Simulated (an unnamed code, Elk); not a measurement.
# FeO: Fourier components of the all-electron density

```yaml
crystal:
  lattice:
    - [0.00000, 2.15540, 2.15540]
    - [2.15540, 0.00000, 2.15540]
    - [2.15540, 2.15540, 0.00000]
  atoms:
    - { symbol: Fe, position: [0.00000, 0.00000, 0.00000] }
    - { symbol: O, position: [0.50000, 0.50000, 0.50000] }
```

Atom numbers follow the list: Fe1, O2.

The cell is COD entry 9008636, as deposited and not checked against the literature; nothing was relaxed. It differs from other determinations.

Semilocal functionals without U often leave such compounds metallic or with too small a gap, and the real magnetic order may differ.

Runs of this kind can end on a higher state of the open shell or of the magnetic order, so this needn't be the ground state of the method.

Theory: DFT, PBE, all-electron APW+lo, Dirac cores, scalar-relativistic bands in Elk 11.2.3 with local patches.

Settings: a Γ-centred 13×13×13 k mesh, Fermi–Dirac smearing of 0.0816 eV, R·Kmax = 8 on the mean sphere radius, lmax = 10, spin-polarised from start moments Fe1 up, ending with a cell moment of 4.00 μB; the unnamed code's LAPW agrees with Elk's plain run of this crystal in finding no gap and within 0.2 μB a magnetic atom in the moment (where the two part, Elk's levels and gaps are left out).

|F| is in electrons for the cell listed above (2 atoms), for atoms at rest (no thermal factor, no anomalous dispersion); h k l refer to that cell's reciprocal vectors, one member of each set of equal d and |F|. The magnetic column is the Fourier component of the spin density alone, without orbital moment.

```tsv
h k l	count	d (Å)	sin θ/λ (1/Å)	F modulus (e)	magnetic F modulus (μB)
1 0 0	8	2.4888	0.201	?	?
0 1 1	6	2.1554	0.232	24.20	2.534
1 -1 0	12	1.5241	0.328	?	?
1 -1 1	24	1.2998	0.385	?	?
0 0 2	8	1.2444	0.402	16.80	1.114
2 2 0	6	1.0777	0.464	14.80	0.824
2 -1 0	24	0.9890	0.506	9.12	0.505
1 2 -1	24	0.9639	0.519	13.39	0.571
3 1 0	24	0.8799	0.568	12.33	0.390
1 -2 -2	24	0.8296	0.603	7.76	0.309
3 3 3	8	0.8296	0.603	7.83	0.233
2 0 -2	12	0.7620	0.656	10.84	0.187
```

(1) Fill in the row 1 0 0.

(2) Fill in the row 1 -1 0.

(3) Fill in the row 1 -1 1.

(4) What is F(000)?

## Answers

(1) |F| = 14.18 e, magnetic 2.357 μB.

(2) |F| = 19.63 e, magnetic 1.651 μB.

(3) |F| = 11.13 e, magnetic 1.040 μB.

(4) The number of electrons in the cell, 34.

Wall time of the runs with 2 atoms in the input: unnamed code, 52 s on one thread (processor not recorded). The unnamed code was a development build.
